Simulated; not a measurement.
The system is RbVF3.

```
Rb V F
1.0
     4.18200    0.00000    0.00000
     0.00000    4.18200    0.00000
     0.00000    0.00000    4.18200
Rb V F
1 1 3
Cartesian
  0.0000 0.0000 0.0000
  2.0910 2.0910 2.0910
  2.0910 0.0000 2.0910
  0.0000 2.0910 2.0910
  2.0910 2.0910 0.0000
```

Base run:

* Program: an electronic-structure code
* Functional: PBE
* Potentials or basis: built-in PAW
* Cutoff: 420 eV (not typed: the program's choice for these potentials)
* k mesh: 7 × 7 × 7
* Occupations: fermi-dirac, width 0.05 eV
* Spin: no spin polarisation

Its results: band gap on the k mesh none (metal or under the smearing width); pressure -0.8 GPa.

**Question.** The run is repeated on the same cell with these changes: spin from no spin polarisation to collinear spin, ferromagnetic start. What comes out?

**Answer.** Band gap on the k mesh 0.87 eV, indirect (least direct gap 1.21 eV); pressure 2.7 GPa; net moment 3.00 μB per cell; site moments Rb +0.00; V +2.23; F +0.03 μB.

Caveats: an odd number of electrons without spin polarisation forces a metal (some runs); a magnetic or distorted state may lie lower (some runs); semilocal functionals often make such compounds metallic where correlation or magnetic order opens a gap, which also shifts bond lengths (some runs); odd divisions of the mesh miss points on the zone boundary, where band edges often lie, so the gap on the mesh can be too wide (some runs).

A k mesh can miss the band edges.

Of two timed runs behind this (PBE single point; inputs of 5 atoms), the shorter took 1.4 s of wall time and the longer 4.5 s, on 2 threads of Arm Neoverse V1. Launch command: `dft run input.yaml --threads 2 --pin off --max-ram 5632MiB --backend cpu --events-out ev --progress --plain --runs-dir out`. The hosts were shared, and the program was a development build.
